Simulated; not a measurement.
**CuO (Tenorite): the effect of functional**

CuO (Tenorite):

```
Cu O
1.0
     2.39064   -1.74700    0.00000
     2.39064    1.74700    0.00000
    -0.87743    0.00000    5.15867
Cu O
2 2
Direct
  0.49680 0.00320 0.50000
  0.00320 0.49680 0.00000
  0.40560 0.57140 0.75370
  0.57140 0.40560 0.25370
```

The cell isn't the ideal one: volume scaled by 1.06.

Alike in all runs:

```yaml
Program: an electronic-structure code
Task: single point
Potentials_or_basis: all-electron LAPW, scalar-relativistic
Cutoff: 409 eV (chosen from the basis error)
Basis_error_allowed: 0.002 eV/atom
k_mesh: 10 × 10 × 5
Occupations: fermi-dirac, width 0.05 eV
Spin: no spin polarisation
```

Question: One run gave: pressure -11.5 GPa; largest force 0.75 eV/Å. Which functional did it use?
A. PBEsol
B. LDA
C. r2SCAN

Answer: A.

```tsv
functional	pressure (GPa)	largest force (eV/Å)
LDA	-17.6	0.81
PBEsol	-11.5	0.75
r2SCAN	-10.5	0.72
```

Caveats: the run has no spin polarisation.

Wall times with 4 atoms in the input: r2SCAN single point, 1.8 min; PBEsol single point, 2 min; LDA single point, 2 min. They ran on 2 threads of AMD EPYC 7R43 (Zen 3). The times give a sense of scale, and aren't a controlled comparison. The hosts were shared, so the times are rough. The program was a development build.
